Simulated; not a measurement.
# GaP under changes of volume

One of the cells (20.236 Å³/atom); the others are scaled copies at fixed shape and fractional positions:

```
Ga P
1.0
     3.84172    0.00000    0.00000
    -1.92086    3.32703    0.00000
     0.00000    0.00000    6.33293
Ga P
2 2
Direct
  0.33333 0.66667 0.00005
  0.66667 0.33333 0.50005
  0.33333 0.66667 0.37395
  0.66667 0.33333 0.87395
```

Measurements of this composition are mostly on another form, of space group No. 216.

| Quantity | Value |
| --- | --- |
| Program | unnamed code |
| Functional | PBE |
| Potentials or basis | built-in PAW earlier set |
| Cutoff | 1300 eV |
| Density cutoff | 10400 eV |
| k mesh | 8 × 8 × 4 |
| Occupations | fermi-dirac, width 0.05 eV |
| Spin | no spin polarisation |

| volume (Å³/atom) | energy over the lowest point (meV/atom) | pressure (GPa) | gap on the mesh (eV) | largest force (eV/Å) |
| --- | --- | --- | --- | --- |
| 19.022 | 45.24 | 8.7 | 1.44 | 0.026 |
| 19.427 | 26.29 | 6.4 | 1.47 | 0.018 |
| 19.831 | 12.82 | 4.3 | 1.42 | 0.010 |
| 20.236 | 4.27 | 2.5 | 1.37 | 0.003 |
| 20.641 | ? | ? | ? | ? |
| 21.046 | 0.00 | -0.7 | 1.27 | 0.010 |
| 21.450 | 3.42 | -2.0 | 1.22 | 0.016 |

Q: What does the run at 20.641 Å³/atom give?

A: Energy over the lowest point 0.15 meV/atom; pressure 0.8 GPa; gap on the mesh 1.32 eV; largest force 0.004 eV/Å.

Worked out: A Birch-Murnaghan fit of order 3 (a polynomial in V^(-2/3)) to the other rows has its minimum at 20.86 Å³/atom with B0 = V·E''(V) = 77 GPa and B' = 4.4 at fixed shape and positions, which overstates the stiffness. It gives 0.14 meV/atom at 20.641 Å³/atom, against the run's 0.15, and -dE/dV = 0.8 GPa, against 0.8. A parabola through the other rows of the gap, of slope -2.66 eV per unit of ln V there, gives 1.34 eV, against the run's 1.32.

Energies are extrapolated to zero smearing.

A mesh can miss the band edges. Spin-orbit coupling on Ga is left out.

Cost: 7 timed runs behind this (PBE single point; inputs of 4 atoms) took 15 to 23 s of wall time each (median 16 s), on 2 threads of Arm Neoverse V2. Launch command: `dft run input.yaml --threads 2 --pin off --max-ram 5120MiB --backend cpu --events-out ev --progress --plain --runs-dir out`. The hosts were shared with other jobs. The program was a development build.
